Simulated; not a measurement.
# Equilibrium volume of GaAs by functional

```cif
data_structure
_symmetry_space_group_name_H-M 'F-43m'
_symmetry_Int_Tables_number 216
_cell_length_a 5.6537
_cell_length_b 5.6537
_cell_length_c 5.6537
_cell_angle_alpha 90.000
_cell_angle_beta 90.000
_cell_angle_gamma 90.000
_cell_volume 180.72
loop_
_atom_site_label
_atom_site_type_symbol
_atom_site_symmetry_multiplicity
_atom_site_Wyckoff_symbol
_atom_site_fract_x
_atom_site_fract_y
_atom_site_fract_z
_atom_site_occupancy
Ga1 Ga 4 a 0.00000 0.00000 0.00000 1
As1 As 4 c 0.25000 0.25000 0.25000 1
```

The runs use the primitive cell with vectors (0.000, 2.827, 2.827), (2.827, 0.000, 2.827), (2.827, 2.827, 0.000) Å, to which the k mesh refers.

The cell is COD entry 9008845, as deposited and not checked against the literature; nothing was relaxed.

All-electron LAPW, scalar-relativistic.

Settings: a Γ-centred 11×11×11 k mesh, Fermi–Dirac smearing of 0.05 eV, basis error target 0.5 meV/atom, no spin polarisation.

With PBE, a Birch–Murnaghan fit over five volumes gives V0 = 23.71 Å³/atom, B0 = 60.6 GPa and B0′ = 4.71. At the listed cell (22.59 Å³/atom) the functionals give these pressures:

```json
{"functional": "PBE", "P (GPa)": "3.29"}
{"functional": "LDA", "P (GPa)": "-1.85"}
{"functional": "PBEsol", "P (GPa)": "0.21"}
{"functional": "r²SCAN", "P (GPa)": "0.56"}
```

**Question.** Taking the stiffness at this cell, B = B0 + B0′P = 76.1 GPa, to hold for all functionals, estimate each one's zero-pressure volume for this shape.

**Answer.** Murnaghan's form from the cell, V0 = V (1 − B0′P/B)^(−1/B0′), gives LDA 22.08, PBEsol 22.65, r²SCAN 22.76 Å³/atom, against 23.71 for PBE; in length, LDA -2.4 %, PBEsol -1.5 %, r²SCAN -1.4 % from PBE. Each functional's own stiffness differs, by 20 to 30 % at times, and the shifts of volume are uncertain by as much.

**Question.** A second r²SCAN run at V/V(cell) = 0.96 gives 3.91 GPa. Use both r²SCAN points to improve its estimate.

**Answer.** The mean modulus over that step is −ΔP/Δln V = 82 GPa. A Murnaghan curve with the same B0′ through both points has B0 = 72 GPa and V0 = 22.76 Å³/atom, which confirms the first estimate of 22.76.

Cost: 16 timed runs behind this (inputs of 2 atoms) took 18 to 60 s of wall time each (median 35 s), on one thread of Arm Neoverse V1 or Intel Xeon 6975P-C (Granite Rapids). Launch command of the longest: `dft run input.yaml --threads 1 --pin off --max-ram 2048MiB --backend cpu --events-out ev --progress --plain --runs-dir out`. The hosts were shared, so the times are rough. The program was a development build.
